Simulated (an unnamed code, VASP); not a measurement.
## TlCl in VASP and in the unnamed code

Contents of POSCAR:

```
TlCl
1.0
    3.8340000000      0.0000000000      0.0000000000
    0.0000000000      3.8340000000      0.0000000000
    0.0000000000      0.0000000000      3.8340000000
Tl Cl
1 1
Direct
    0.0000000000      0.0000000000      0.0000000000
    0.5000000000      0.5000000000      0.5000000000
```

Contents of INCAR.step1:

```
PREC = Accurate
ENCUT = 520
EDIFF = 1E-5
ISMEAR = -1
SIGMA = 0.05
LREAL = False
LASPH = True
NELM = 100
ALGO = Normal
ISIF = 2
LWAVE = True
LCHARG = False
GGA = PE
```

Contents of INCAR.step2:

```
PREC = Accurate
ENCUT = 520
EDIFF = 1E-6
ISMEAR = -1
SIGMA = 0.05
LREAL = False
LASPH = True
NELM = 100
ALGO = Normal
ISIF = 2
LWAVE = False
LCHARG = False
GGA = B3
LHFCALC = True
AEXX = 0.2
AGGAX = 0.72
AGGAC = 0.81
ALDAC = 0.19
PRECFOCK = Fast
HFRCUT = -1
ISTART = 1
```

File KPOINTS:

```
Automatic mesh
0
Gamma
  4 4 4
```

The input KPOINTS_OPT:

```
path GXMGRX,MR
8
line-mode
reciprocal
 0.0000000000  0.0000000000  0.0000000000  G
 0.0000000000  0.5000000000  0.0000000000  X

 0.0000000000  0.5000000000  0.0000000000  X
 0.5000000000  0.5000000000  0.0000000000  M

 0.5000000000  0.5000000000  0.0000000000  M
 0.0000000000  0.0000000000  0.0000000000  G

 0.0000000000  0.0000000000  0.0000000000  G
 0.5000000000  0.5000000000  0.5000000000  R

 0.5000000000  0.5000000000  0.5000000000  R
 0.0000000000  0.5000000000  0.0000000000  X

 0.5000000000  0.5000000000  0.0000000000  M
 0.5000000000  0.5000000000  0.5000000000  R
```

input.yaml

```yaml
crystal:
  lattice:
    - [3.834, 0.0, 0.0]
    - [0.0, 3.834, 0.0]
    - [0.0, 0.0, 3.834]
  atoms:
    - { symbol: Tl, position: [0.0, 0.0, 0.0] }
    - { symbol: Cl, position: [0.5, 0.5, 0.5] }
hamiltonian:
  xc: b3lyp
  pseudopotentials: { kind: paw }
kpoints:
  mp_grid: { grid: [4, 4, 4] }
  band_path:
    path:
      - [[0.0, 0.0, 0.0], [0.0, 0.5, 0.0], [0.5, 0.5, 0.0], [0.0, 0.0, 0.0], [0.5, 0.5, 0.5], [0.0, 0.5, 0.0]]
      - [[0.5, 0.5, 0.0], [0.5, 0.5, 0.5]]
    npoints: 4
scf:
  occupations: { method: fermi_dirac, width: 0.05 }
  n_extra_bands: 6
output:
  forces: true
  stress: true
  eigenvalues: true
  fatbands: false
```

Alike in both runs: task band structure; functional B3LYP; k mesh 4 × 4 × 4; occupations fermi-dirac, width 0.05 eV; no spin polarisation.

|  | VASP | unnamed code |
| --- | --- | --- |
| version | VASP 6.6.1 | unnamed code |
| potentials or method | VASP PAW PBE potentials, release 64 (Tl_d, Cl) | unnamed-code PAW |
| plane-wave cutoff (eV) | 520 | 420 |
| valence electrons in the cell | 20 | 20 |

```csv
,VASP,unnamed code,unnamed code less VASP
gap on the k mesh at the Fermi level (eV),3.31,3.34,+0.025
least direct gap on the mesh (eV),3.31,3.34,+0.025
gap along the band path (eV),3.31,3.34,+0.025
pressure (GPa),2.9,2.9,+0.06
```

Caveats: spin-orbit coupling is left out, which as a rule narrows the gap of such compounds by several tenths of an eV; the PAW data sets were made with another functional, which shifts forces and pressure a little (VASP); the PAW data sets come from PBE, with cores solved anew for the run's functional, which leaves a small shift of forces and pressure (unnamed code); the thresholds are loose for stress (unnamed code).

How long it took:

- unnamed code: 143 s of wall time on 2 threads of an Intel Xeon at 2.5 GHz (Skylake/Cascade Lake), started by `dft run input.yaml --threads 2 --pin off --max-ram 5632MiB --backend cpu --events-out ev --progress --plain --runs-dir out`.

Each time is that of a single run on a host shared with other jobs, which can slow it. A time includes anything else that the run computed. The unnamed code was a development build. These times show the scale of the cost.
